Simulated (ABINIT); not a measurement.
Crystal: TlCl.

```
CELL_PARAMETERS angstrom
3.83400 0.00000 0.00000
0.00000 3.83400 0.00000
0.00000 0.00000 3.83400
ATOMIC_POSITIONS crystal
Tl 0.00000 0.00000 0.00000
Cl 0.50000 0.50000 0.50000
```

Program: ABINIT 10.8.3 (patched build). Alike in all runs: no spin polarisation; cell as given; cutoff (eV) 680; smearing fermi-dirac 0.05 eV. Hardware: 1 thread of Arm Neoverse V2, with other jobs on the host.

Q: Order these runs on this cell by their wall time, lowest first.
A. task band structure; level HCTH407; potentials or basis JTH PAW PBE v2.0; k mesh 7 × 7 × 7
B. task single point; level LDA; potentials or basis JTH PAW LDA v2.0; k mesh 4 × 4 × 4
C. task single point; level PBE; potentials or basis JTH PAW PBE v2.0; k mesh 6 × 6 × 6

A: B (9.8 s), C (22 s), A (74 s).
